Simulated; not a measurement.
# What DFT gives for Ba₂ZnN₂

```
Ba Zn N
1.0
    -2.07871    2.07871    6.53603
     2.07871   -2.07871    6.53603
     2.07871    2.07871   -6.53603
Ba Zn N
2 1 2
Cartesian
  0.0000 0.0000 4.5007
  0.0000 0.0000 8.5713
  0.0000 0.0000 0.0000
  0.0000 0.0000 1.8445
  0.0000 0.0000 11.2276
```

Method: r2SCAN, no spin polarisation; PAW, plane waves to 500 eV, 11×11×11 Γ-centred mesh, fermi-dirac occupations (width 0.1 eV), atoms fixed.

**Question.** What does the stress say?

**Answer.** The pressure is -0.8 GPa (compression positive), so with the atoms held at these fractions the cell would first shrink. The principal stresses -2.8, 0.2, 0.2 GPa differ, so its shape would change too.

**Question.** Give the Bader charges.

**Answer.** Bader charges in e: Ba +1.38, Zn +0.52, N -1.65. In the mean Ba gives up most and N takes most.

**Question.** What is the band gap?

**Answer.** The gap is 0.73 eV, indirect (the least direct gap found is 0.76 eV). A semilocal functional usually gives too small a gap.

**Question.** What do density and ELF say about some of the short contacts?

**Answer.** Zn–N at 1.84 Å: least valence density 0.87 e/Å³ and ELF 0.39 there. Ba–N at 2.66 Å: least valence density 0.27 e/Å³ and ELF 0.14 there, a closed-shell (ionic or weak) contact. These are pseudo-fields; inside the PAW spheres they differ from the all-electron ones.

**Question.** Is it stable against the elements?

**Answer.** -0.61 eV an atom against the elements' usual phases (free molecules for gases, crystals otherwise, with no correction for O₂ or N₂), so it is bound against them; other compounds may still compete. Relaxing would lower it.

Origin: a database entry at a rescaled volume.

Cost: the run behind this (5 atoms in its input) took 65 s on one thread (processor not recorded). The program was a development build.
